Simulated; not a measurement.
The system is EuCd2P2.

```
Eu Cd P
1.0
     4.33973    0.00000    0.00000
    -2.16986    3.75832    0.00000
     0.00000    0.00000    7.13262
Eu Cd P
1 2 2
Direct
  0.00000 0.00000 0.00000
  0.33333 0.66667 0.63841
  0.66667 0.33333 0.36159
  0.33333 0.66667 0.24703
  0.66667 0.33333 0.75297
```

The cell is a database's computed one.

Base run:

| Property | Result |
| --- | --- |
| Program | unnamed code |
| Functional | RPBE |
| Potentials or basis | built-in PAW |
| Cutoff | 420 eV (not typed: the program's choice for these potentials) |
| k mesh | 7 × 7 × 4 |
| Occupations | fermi-dirac, width 0.05 eV |
| Spin | collinear spin, ferromagnetic start |
| Starting moments | [7.0, 0.0, 0.0, 0.0, 0.0] μB |

Its results: band gap on the k mesh none (metal or under the smearing width); pressure 2.7 GPa; net moment 6.99 μB per cell; site moments Eu +6.78; Cd +0.00; P -0.02 μB; largest force 0.174 eV/Å.

Question: The run is repeated on the same cell with these changes: functional from RPBE to revPBE. What comes out?

Answer: Band gap on the k mesh none (metal or under the smearing width); pressure 2.1 GPa; net moment 6.98 μB per cell; site moments Eu +6.78; Cd +0.00; P -0.02 μB; largest force 0.166 eV/Å.

Caveats: spin-orbit coupling is left out, which moves the levels of the heavy elements; a cell with one magnetic atom can't hold antiferromagnetic order, which such compounds often take; without U or exact exchange the f levels are misplaced, which can close gaps and shift moments and volumes; the PAW data sets come from PBE, with cores solved anew for the run's functional, which leaves a small shift of forces and pressure.

Wall times with 5 atoms in the input: RPBE band structure, 42 s; revPBE band structure, 44 s. They ran on 2 threads of Intel Xeon Platinum 8259CL (Skylake/Cascade Lake). Launch command: `dft run input.yaml --threads 2 --pin off --max-ram 5632MiB --backend cpu --events-out ev --progress --plain --runs-dir out`. This isn't a like-for-like benchmark. The hosts were shared, and the program was a development build.
